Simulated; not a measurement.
# ZrPRu: the cost of one run

Method: DFT PBE, scalar-relativistic, plane waves, PAW.

16 further runs of the same task are left out: 16 set aside as unsound or not needed.

### Step 1. The system as given

It takes space group P-62m (No. 189, hexagonal). The conventional cell has a = 6.474 Å, b = 6.474 Å, c = 3.810 Å, α = 90.00°, β = 90.00°, γ = 120.00°. Zr (site symmetry m2m) is surrounded by 5 P at 2.69 to 2.72 Å and 6 Ru at 2.91 to 3.02 Å. P (site symmetry -6) is surrounded by 3 Ru at 2.50 Å and 6 Zr at 2.72 Å. P (site symmetry -62m) has 6 Ru at 2.48 Å and 3 Zr at 2.69 Å as nearest neighbours. Ru (site symmetry m2m) is surrounded by 4 P at 2.48 to 2.50 Å and 2 Ru at 2.74 Å.

As a file:

```cif
data_structure
_symmetry_space_group_name_H-M 'P-62m'
_symmetry_Int_Tables_number 189
_cell_length_a 6.4736
_cell_length_b 6.4736
_cell_length_c 3.8103
_cell_angle_alpha 90.000
_cell_angle_beta 90.000
_cell_angle_gamma 120.000
_cell_volume 138.28
loop_
_atom_site_label
_atom_site_type_symbol
_atom_site_symmetry_multiplicity
_atom_site_Wyckoff_symbol
_atom_site_fract_x
_atom_site_fract_y
_atom_site_fract_z
_atom_site_occupancy
Zr1 Zr 3 f 0.41561 0.41561 0.00000 1
P1 P 2 d 0.66667 0.33333 0.50000 1
P2 P 1 a 0.00000 0.00000 0.00000 1
Ru1 Ru 3 g 0.75556 0.75556 0.50000 1
```

It goes back to an entry of the Materials Project, which need not be the stable form.

This cell was relaxed beforehand with the same method: volume 15.36 Å³/atom, gap on the mesh none (metal).

### Step 2. Plan of the line

The energy is mapped over the lattice constants a and c of the conventional cell.

The axes are (1) lattice constant a (and b): 7 values from 6.020 to 6.927 Å; (2) lattice constant c: 7 values from 3.506 to 4.115 Å.

Nothing else is relaxed (fractional coordinates fixed). Energies count from the relaxed crystal. Points are written as (first, second).

### Step 3. Point (6.171 Å, 3.506 Å)

input.yaml

```yaml
crystal:
  lattice:
    - [6.1715, 0.0, 0.0]
    - [-3.08575, 5.3446757795, 0.0]
    - [0.0, 0.0, 3.5055]
  atoms:
    - { symbol: Zr, position: [0.4156112565, 0.4156112565, 0.0] }
    - { symbol: Zr, position: [0.5843887435, 0.0, 0.0] }
    - { symbol: Zr, position: [0.0, 0.5843887435, 0.0] }
    - { symbol: P, position: [0.6666666667, 0.3333333333, 0.5] }
    - { symbol: P, position: [0.3333333333, 0.6666666667, 0.5] }
    - { symbol: P, position: [0.0, 0.0, 0.0] }
    - { symbol: Ru, position: [0.7555550948, 0.7555550948, 0.5] }
    - { symbol: Ru, position: [0.2444449052, 0.0, 0.5] }
    - { symbol: Ru, position: [0.0, 0.2444449052, 0.5] }
basis:
  ecutwfc: 420
kpoints:
  mp_grid: { grid: [9, 9, 10] }
hamiltonian:
  xc: pbe
scf:
  occupations: { method: gaussian, width: 0.15 }
output:
  forces: true
  stress: true
  eigenvalues: true
```

Started as:

```console
> dft run input.yaml --threads 4 --pin off --max-ram 8192MiB --backend cpu --events-out ev --progress --plain --runs-dir out
```

**Question.** How long does this run take on 4 threads of Arm Neoverse V2, shared host, and how much memory does it need?

About 12 s, with a peak of 0.68 GiB.
